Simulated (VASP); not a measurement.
The system is CsMg3.

```xyz
4
Lattice="3.7526 0.0000 0.0000 0.0000 4.9008 0.0000 0.0000 0.0000 8.4345" Properties=species:S:1:pos:R:3 pbc="T T T"
Cs    1.8763    0.0000    1.1605
Mg    1.8763    2.4504    6.3178
Mg    0.0000    2.4504    3.7886
Mg    0.0000    0.0000    5.6021
```

The cell comes from a database or a generator and needn't be the stable form of this composition.

- Program: VASP 6.6.1
- Task: relaxation of cell and atoms
- Functional: optB88-vdW
- Potentials or basis: VASP PAW PBE potentials, release 64 (Cs_sv, Mg)
- Cutoff: 600 eV
- k mesh: 5 × 5 × 3
- Occupations: fermi-dirac, width 0.05 eV
- Spin: no spin polarisation

At the start: pressure -0.2 GPa; volume 38.78 Å³/atom.

**Question.** How do energy, volume and symmetry change on relaxing?

**Answer.** Over 14 steps the energy falls by 8.7 meV/atom and the volume is 37.32 Å³/atom (-3.8 %); space group Pmm2 (No. 25, to 0.05 Å).

The path:
| step | energy change (eV) | largest force (eV/Å) | pressure (GPa) | volume (Å³) |
| --- | --- | --- | --- | --- |
| 1 | 0.0000 | 0.0949 | -0.25 | 155.12 |
| 2 | -0.0124 | 0.0716 | -0.19 | 153.77 |
| 3 | -0.0243 | 0.0288 | -0.03 | 150.89 |
| 4 | -0.0243 | 0.0288 | -0.02 | 150.75 |
| 5 | -0.0260 | 0.0264 | 0.00 | 150.42 |
| 6 | -0.0302 | 0.0270 | 0.05 | 149.41 |
| 7 | -0.0305 | 0.0760 | 0.20 | 147.29 |
| 8 | -0.0322 | 0.0443 | 0.12 | 148.43 |
| 9 | -0.0323 | 0.0499 | 0.13 | 148.22 |
| 10 | -0.0332 | 0.0533 | -0.06 | 149.94 |
| 11 | -0.0333 | 0.0527 | -0.02 | 149.54 |
| 12 | -0.0338 | 0.0401 | -0.01 | 149.49 |
| 13 | -0.0344 | 0.0084 | 0.00 | 149.35 |
| 14 | -0.0346 | 0.0051 | -0.01 | 149.30 |

Final structure:
```xyz
4
Lattice="3.6532 0.0000 0.0000 0.0000 5.0940 0.0000 0.0000 0.0000 8.0228" Properties=species:S:1:pos:R:3 pbc="T T T"
Cs    1.8266    0.0000    1.1058
Mg    1.8266    2.5470    6.0403
Mg    0.0000    2.5470    3.5864
Mg    0.0000    0.0000    5.3131
```

Caveat: the PAW data sets were made with another functional, which shifts forces and pressure a little.

The optB88-vdW cell relaxation behind this (4 atoms in its input) needed 16 min on one MPI rank of Intel Xeon 6975P-C (Granite Rapids). Command: `mpirun -np 1 vasp_std > vasp.out`. The host was shared with other jobs, which can slow a run.
